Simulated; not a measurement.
# Time and memory for Ca3P2O8

```yaml
crystal:
  lattice:
    - [2.810855, -4.460059, 0.0]
    - [2.810855, 4.460059, 0.0]
    - [-0.067872, 0.0, 7.233495]
  atoms:
    - { symbol: Ca, position: [0.688281, 0.311719, 0.0] }
    - { symbol: Ca, position: [0.002978, 0.986641, 0.727019] }
    - { symbol: Ca, position: [0.013359, 0.997022, 0.272981] }
    - { symbol: P, position: [0.651483, 0.348517, 0.5] }
    - { symbol: P, position: [0.347321, 0.652679, 0.0] }
    - { symbol: O, position: [0.777936, 0.674505, 0.494054] }
    - { symbol: O, position: [0.325495, 0.222064, 0.505946] }
    - { symbol: O, position: [0.759534, 0.264086, 0.680575] }
    - { symbol: O, position: [0.735914, 0.240466, 0.319425] }
    - { symbol: O, position: [0.229818, 0.731124, 0.1715] }
    - { symbol: O, position: [0.268876, 0.770182, 0.8285] }
    - { symbol: O, position: [0.680663, 0.769711, 0.008443] }
    - { symbol: O, position: [0.230289, 0.319337, 0.991557] }
kpoints:
  mp_grid: { grid: [5, 5, 4] }
scf:
  occupations: { method: fermi_dirac, width: 0.02 }
hamiltonian:
  xc: r2scan
  pseudopotentials: { kind: paw }
output:
  forces: true
  stress: true
  populations: true
  efg:
    quadrupole_moments_barn: { Ca: -0.0408, O: -0.02558 }
    contact_densities: true
```

```sh
dft run input.yaml --threads 1 --pin off --max-ram 2560MiB --backend cpu --events-out ev --progress --plain --runs-dir out
```

It runs on 1 thread of Arm Neoverse V2 (aarch64; 8 cores open to the job, memory cap 2.5 GiB, no GPU), a shared host with a load of 0.5 a core.

Q: How much time and memory should be set aside?

A: About 82 s of wall time (82 s of CPU time) and 0.83 GiB. The run holds 88 valence electrons in 57 bands, about 4599 plane waves a k-point and 33 irreducible k-points, and took 8 SCF iterations. Times on a shared host vary by tens of per cent.
